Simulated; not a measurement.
# RuP2 (P2Ru-type): a single-point run

Aim: a sound single-point run of RuP2 (P2Ru-type). The structure is shown as the input types it.

Method: DFT PBE, scalar-relativistic, plane waves, PAW.

## Step 1: The structure to begin with

It takes space group Pnnm (No. 58, orthorhombic). Conventional cell: a = 5.113 Å, b = 5.888 Å, c = 2.875 Å, α = 90.00°, β = 90.00°, γ = 90.00°. P (site symmetry m) is surrounded by 1 P at 2.23 Å and 3 Ru at 2.34 to 2.37 Å. Around Ru (site symmetry 2/m) lie 6 P at 2.34 to 2.37 Å.

Coordinates:

```cif
data_structure
_symmetry_space_group_name_H-M 'Pnnm'
_symmetry_Int_Tables_number 58
_cell_length_a 5.1129
_cell_length_b 5.8877
_cell_length_c 2.8750
_cell_angle_alpha 90.000
_cell_angle_beta 90.000
_cell_angle_gamma 90.000
_cell_volume 86.55
loop_
_atom_site_label
_atom_site_type_symbol
_atom_site_symmetry_multiplicity
_atom_site_Wyckoff_symbol
_atom_site_fract_x
_atom_site_fract_y
_atom_site_fract_z
_atom_site_occupancy
P1 P 4 g 0.16181 0.37247 0.00000 1
Ru1 Ru 2 a 0.00000 0.00000 0.00000 1
```

## Step 2: The calculation

input.yaml reads:

```yaml
crystal:
  lattice:
    - [5.112886104143, -2.673488799541e-33, 2.005116599656e-33]
    - [-3.078203455711e-33, 5.88771897251, 2.567477124611e-19]
    - [1.124995455414e-33, 1.251119422362e-19, 2.87499983407]
  atoms:
    - { symbol: P, position: [0.1618078397829, 0.3724702840212, -2.616852572782e-20] }
    - { symbol: P, position: [0.8381921602171, 0.6275297159788, 2.616852572782e-20] }
    - { symbol: P, position: [0.6618078397829, 0.1275297159788, 0.5] }
    - { symbol: P, position: [0.3381921602171, 0.8724702840212, 0.5] }
    - { symbol: Ru, position: [-5.796839969682e-70, 6.134272866138e-21, -8.156630584998e-56] }
    - { symbol: Ru, position: [0.5, 0.5, 0.5] }
basis:
  ecutwfc: 420
  ecutrho_ratio: 4
kpoints:
  mp_grid: { grid: [6, 4, 8] }
hamiltonian:
  xc: pbe
scf:
  occupations: { method: gaussian, width: 2.0 }
  max_iter: 100
output:
  forces: true
  stress: true
```

Command:

```bash
$ dft run input.yaml --threads 4 --pin off --max-ram 8192MiB --backend cpu --events-out ev --progress --plain --runs-dir out
```

Output:

```text
Warning: RAYON_NUM_THREADS=4 ignored (pool sized by the plan → 4); use --threads N
band count auto-derived: 39 (N_el = 52.0; filled up to band 26; 32 by the electrons, moments and atoms)
Engine: dft, aarch64-unknown-linux-gnu
Pseudopotentials: kind: paw
Pseudopotential: P, paw, valence charge 5, recommended cutoff 420 eV (normal), P.paw
Pseudopotential: Ru, paw, valence charge 16, recommended cutoff 420 eV (normal), Ru.paw
Functional definition: PBE
  parameter kappa = 0.804
  parameter beta = 0.06672455060314922
  exchange = pbe_x(kappa = kappa, mu = beta*pi^2/3)
  correlation = pbe_c(beta = beta)
Crystal: 6 atoms, lattice volume = 86.547 Å³
Basis set: ecut = 420 eV, 1671 PW (Γ), exchange–correlation on 72×80×40 points (8 copies of the dense FFT grid, shifted against one another)
Bands: 39, of which v1, the nominal top of the filled ones, is band 26 counted from 1 (25 counted from 0)
Symmetry: 8 space group operations
Space group: Pnnm (ITA 58), of the structure as read, at distance tolerance 4.4e-5 Å
k-points: 60 of 192
Non-local potential: P, projectors of the file, l = 0: 2, l = 1: 2, l = 2: 2
Non-local potential: Ru, projectors of the file, l = 0: 3, l = 1: 2, l = 2: 2, l = 3: 1
PAW form: soft (Blöchl's): semilocal exchange-correlation on the pseudo side does not see the compensation charge
PAW one-centre angular grid: P, 110 points (default); XC on 64 Gauss nodes
PAW one-centre angular grid: Ru, 590 points (default); XC on 64 Gauss nodes
Initial density: superposition of atomic densities (neutral atoms: chi_scale 0, normalization atom), corrected by the library's trained network
Initial wavefunctions: pseudopotential atomic-orbital guess
Functional: x = pbe(κ = 0.804, μ = 0.2195149727645171), c = pbe(β = 0.06672455060314922)
SCF iter   1: F=—  HF=-14785.789040 eV  |F-HF|=—  |Δ(HF+E_count)|=         —  Δρ=2.17e-2  dr2=1.67e-1  ethr=1.77e-3  ⟨swp⟩=7.0  Hψ=10457  notcnv=0
preconditioner: auto → Kerker (q_TF=auto, 2.506 Å⁻¹)  [metal: Δε(μ)=0.156 eV  Ē_g=10.156 eV  σ=2.000 eV  W_gap=0.04  n_scr=22 (ndim 8)  ℏωp=23.9 eV  f_vac=0.000  D(μ)=2.61/eV (n_scr^D=12)]
SCF iter   2: F=—  HF=-14785.749181 eV  |F-HF|=—  |Δ(HF+E_count)|=   3.99e-2  Δρ=1.03e-2  dr2=4.23e-2  ethr=3.21e-4  ⟨swp⟩=1.0  Hψ=2820  notcnv=0
SCF iter   3: F=—  HF=-14785.735514 eV  |F-HF|=—  |Δ(HF+E_count)|=   1.37e-2  Δρ=1.26e-3  dr2=9.94e-4  ethr=8.13e-5  ⟨swp⟩=2.4  Hψ=4036  notcnv=0
SCF iter   4: F=—  HF=-14785.735372 eV  |F-HF|=—  |Δ(HF+E_count)|=   1.42e-4  Δρ=2.66e-4  dr2=7.50e-5  ethr=1.91e-6  ⟨swp⟩=2.0  Hψ=3832  notcnv=0
SCF iter   5: F=—  HF=-14785.735412 eV  |F-HF|=—  |Δ(HF+E_count)|=   4.00e-5  Δρ=7.30e-5  dr2=5.82e-6  ethr=1.44e-7  ⟨swp⟩=2.1  Hψ=3879  notcnv=0
SCF iter   6: F=—  HF=-14785.735412 eV  |F-HF|=—  |Δ(HF+E_count)|=   4.48e-7  Δρ=1.29e-5  dr2=1.34e-7  ethr=1.12e-8  ⟨swp⟩=2.4  Hψ=3546  notcnv=0
SCF iter   7: F=-14785.735412 eV  HF=-14785.735412 eV  |F-HF|=7.93e-10  |Δ(HF+E_count)|=   2.14e-8  Δρ=2.60e-6  dr2=4.39e-9  ethr=1.92e-10  ⟨swp⟩=4.0  Hψ=7284  notcnv=0
SCF 1 converged in 7 iterations: F = -14785.735412 eV  dr2 = 4.39e-9
SCF converged after 7 iterations
Free energy (F): -14785.735412 eV
Harris-Foulkes:  -14785.735412 eV  (|F-HF|=7.93e-10)
Internal energy: -14780.615326 eV  (E = F + TS)
E sigma→0 (E₀):  -14783.175369 eV
Entropy (-TS):   -5.120086 eV (-853.348 meV/atom)
Fermi energy:    14.581121 eV
--- Per-component energies (eV) ---
  E_band       = -239.049297
  E_kinetic    = 1324.593036
  E_local      = -4213.417003  (includes V_loc(G=0)·N_el)
  E_nonlocal   = 821.880294
  E_hartree    = 1515.706427
  E_xc         = -632.372783
  E_vxc        = -728.894254  (∫ρ·V_xc dr)
  E_paw        = -9199.780120  (= ΣΔE_a)
  E_vpaw       = -474.624510  (= ΣTr[D̂ρ^β])
  E_aug_tail   = -0.000359  (compensation charges beyond the density's cutoff)
  E_ewald      = -4397.224817
  E_smearing   = -5.120086  (= −TS)
  E_closure    = -0.000000  (closes the sum)
  Σ components = -14785.735412   (vs F -14785.735412, Δ=0.00e0)
--- Forces (eV/Å), atoms counted from 1 ---
  atom   1  P     -0.20966613     0.30155300    -0.00000000
  atom   2  P      0.20966613    -0.30155300     0.00000000
  atom   3  P     -0.20966613    -0.30155300    -0.00000000
  atom   4  P      0.20966613     0.30155300     0.00000000
  atom   5  Ru     0.00000000    -0.00000000     0.00000000
  atom   6  Ru    -0.00000000    -0.00000000     0.00000000
  max |Σ_I F_I| component: 2.78e-17 eV/Å
--- Stress (GPa, compression-positive) ---
       11.456893      -0.000000       0.000000
       -0.000000      10.234853      -0.000000
        0.000000      -0.000000      12.469723
  P = ⅓ Tr σ = 11.3872 GPa (113.872 kbar)
```

Run time: 2.8 s. Hardware: 4 threads of Arm Neoverse V1, shared host; peak memory 0.43 GiB.

## Step 3: A second look at the input

The program finished normally. That alone doesn't make the input a sound one.

Look at the input: scf.occupations.width is 2.0. Occupations are smeared over electronvolts, wider than many features of the bands.

Run again and compare: set scf.occupations.width to 0.05.

## Step 4: A check with that setting changed

Other changes include crystal.lattice, starting moments or positions, scf.max_iter, output requests.

input.yaml reads:

```yaml
crystal:
  lattice:
    - [5.1169005416, 0.0, 0.0]
    - [0.0, 5.8915006236, 0.0]
    - [0.0, 0.0, 2.8709003038]
  atoms:
    - { symbol: P, position: [0.1617, 0.3727, 0.0] }
    - { symbol: P, position: [0.8383, 0.6273, 0.0] }
    - { symbol: P, position: [0.6617, 0.1273, 0.5] }
    - { symbol: P, position: [0.3383, 0.8727, 0.5] }
    - { symbol: Ru, position: [0.0, 0.0, 0.0] }
    - { symbol: Ru, position: [0.5, 0.5, 0.5] }
basis:
  ecutwfc: 420
  ecutrho_ratio: 4
kpoints:
  mp_grid: { grid: [6, 4, 8] }
hamiltonian:
  xc: pbe
scf:
  occupations: { method: gaussian, width: 0.05 }
output:
  forces: true
  stress: true
  eigenvalues: true
```

Command:

```bash
$ dft run input.yaml --threads 4 --pin off --max-ram 8192MiB --backend cpu --events-out ev --progress --plain --runs-dir out
```

Excerpt of the output:

```text
[...]
Basis set: ecut = 420 eV, 1671 PW (Γ), exchange–correlation on 72×80×40 points (8 copies of the dense FFT grid, shifted against one another)
[...]
k-points: 60 of 192
[...]
SCF iter   1: F=—  HF=-14783.865491 eV  |F-HF|=—  |Δ(HF+E_count)|=         —  Δρ=5.38e-3  dr2=2.37e-2  ethr=1.77e-3  ⟨swp⟩=7.5  Hψ=9057  notcnv=0
preconditioner: auto → Resta (q_TF=auto, 2.506 Å⁻¹)  ε∞=10.7  [insulator: Δε(μ)=0.463 eV  Ē_g=7.700 eV  σ=0.050 eV  W_gap=1.00  n_scr=22 (ndim 8)  ℏωp=23.9 eV  f_vac=0.000  D(μ)=0.00/eV (n_scr^D=0)  ε∞_Penn≈10.7]
SCF iter   2: F=—  HF=-14783.862901 eV  |F-HF|=—  |Δ(HF+E_count)|=   2.59e-3  Δρ=2.43e-3  dr2=3.71e-3  ethr=4.55e-5  ⟨swp⟩=2.1  Hψ=3056  notcnv=0  defer=3
[...]
SCF iter   5: F=—  HF=-14783.862655 eV  |F-HF|=—  |Δ(HF+E_count)|=   5.19e-5  Δρ=2.17e-5  dr2=3.09e-7  ethr=1.46e-8  ⟨swp⟩=2.4  Hψ=2863  notcnv=0  defer=1
SCF iter   6: F=-14783.862655 eV  HF=-14783.862655 eV  |F-HF|=3.00e-9  |Δ(HF+E_count)|=   1.25e-7  Δρ=3.28e-6  dr2=6.75e-9  ethr=1.92e-10  ⟨swp⟩=7.4  Hψ=8134  notcnv=0
[...]
SCF converged after 6 iterations
Free energy (F): -14783.862655 eV
[...]
E sigma→0 (E₀):  -14783.862655 eV
Fermi energy:    14.145704 eV
[...]
  P = ⅓ Tr σ = 3.7951 GPa (37.951 kbar)
[...]
```

It took 2.4 s on 4 threads of Arm Neoverse V1, shared host; peak memory 0.41 GiB.

```csv
run,ending,energy change,pressure (GPa),gap (eV),force (eV/Å),cycles,time
first try,converged,+114.5 meV/atom (σ→0) (other cell),11.4,0.58,0.37,7,2.8 s
second try,converged,0,3.8,0.48,0.04,6,2.4 s
```

## Step 5: Outcome

| quantity | value |
| --- | --- |
| first try | converged, 7 SCF cycles |
| fault in the input | smearing far too wide |
| second try | converged, 6 SCF cycles |
| energy (zero set by the potentials) | -14783.8627 eV |
| pressure | 3.80 GPa |
| gap on the mesh | 0.48 eV |
| largest force | 0.043 eV/Å |

What this shows: Both runs converge, but the first lies +114.5 meV/atom from the second (σ→0 energies, a poor extrapolation at such a width); in the second, the pressure goes from 11.4 to 3.8 GPa, the gap on the mesh goes from 0.58 to 0.48 eV, the largest force goes from 0.37 to 0.04 eV/Å. The second, on usual settings, is the one to trust of the two, though its own convergence isn't tested here. The largest force in the second run is 0.043 eV/Å, so the atoms are close to their relaxed places.

These are semilocal Kohn-Sham gaps, which aren't the measured quantity. Such gaps usually fall short of the measured ones.
